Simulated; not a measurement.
TiW:

```xyz
2
Lattice="1.5937 -2.2546 0.0000 1.5937 2.2546 0.0000 0.0000 0.0000 4.4681" Properties=species:S:1:pos:R:3 pbc="T T T"
W     1.5937    0.0000    2.2341
Ti    0.0000    0.0000    0.0000
```

The cell comes from a database or a generator and needn't be the stable form of this composition.

Base run:

* Program: an electronic-structure code
* Functional: PBEsol
* Potentials or basis: JTH PAW
* Cutoff: 1290 eV
* Density cutoff: 5160 eV
* k mesh: 10 × 10 × 6
* Occupations: fermi-dirac, width 0.05 eV
* Spin: no spin polarisation

Its results: band gap on the k mesh none (metal or under the smearing width); pressure -4.8 GPa.

Q: The run is repeated on the same cell with these changes: potentials or basis from JTH PAW to built-in PAW earlier set; cutoff from 1290 eV to 760 eV; density cutoff from 5160 eV to 3040 eV; valence electrons from 26 to 40. What comes out?

A: Band gap on the k mesh none (metal or under the smearing width); pressure -5.2 GPa.

Caveats: the PAW data sets come from PBE, with cores solved anew for the run's functional, which leaves a small shift of forces and pressure (some runs).

Not every run made on this cell is shown here.

Time and hardware: of two timed runs behind this (PBEsol band structure; inputs of 2 atoms), the shorter needed 27 s of wall time and the longer 31 s, on 2 threads of Intel Xeon at 2.5 GHz (Skylake/Cascade Lake). The hosts were shared, so the times are rough. The program was a development build.
